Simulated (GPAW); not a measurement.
# HfPbO3: dielectric tensor with PBE

The system is HfPbO3.

```xyz
5
Lattice="4.0993 0.0000 0.0000 0.0000 4.0993 0.0000 0.0000 0.0000 4.0993" Properties=species:S:1:pos:R:3 pbc="T T T"
Pb    0.0000    0.0000    0.0000
Hf    2.0497    2.0497    2.0497
O     2.0497    2.0497    0.0000
O     2.0497    0.0000    2.0497
O     0.0000    2.0497    2.0497
```

The cell comes from a database or a generator and needn't be the stable form of this composition.

```yaml
Program: GPAW 26.7.0
Task: dielectric tensor
Functional: PBE
Potentials_or_basis: GPAW PAW data sets (gpaw-data 1.2.1)
Cutoff: 600 eV
Basis: pw
k_mesh: 5 × 5 × 5
Occupations: fermi-dirac, width 0.001 eV
Spin: no spin polarisation
Response_ecut: 80 eV
Maxiter: 150
Response_k_mesh: 7 × 7 × 7
Response_bands: 62
Kernels: "[\"RPA\"]"
Coarser_k_mesh: 7 × 7 × 7
```

The band gap on the k mesh is 3.08 eV, indirect (least direct gap 3.18 eV) and the electronic dielectric tensor (diagonal) is 6.11.

Electronic dielectric tensor:
```
6.11 0.00 0.00
0.00 6.11 0.00
0.00 0.00 6.11
```

Run time: 3.3 min on 1 thread of Intel(R) Xeon(R) Processor @ 2.50GHz (Skylake/Cascade Lake), on a shared host, peak memory 0.46 GiB.

Caveat: the long-wavelength limit can be off by several per cent where d states take part; spin-orbit coupling is left out, which as a rule narrows the gap of such compounds by several tenths of an eV; an odd mesh through Γ misses points on the zone boundary, where band edges often lie. As with any semilocal functional, this PBE gap is likely too small.
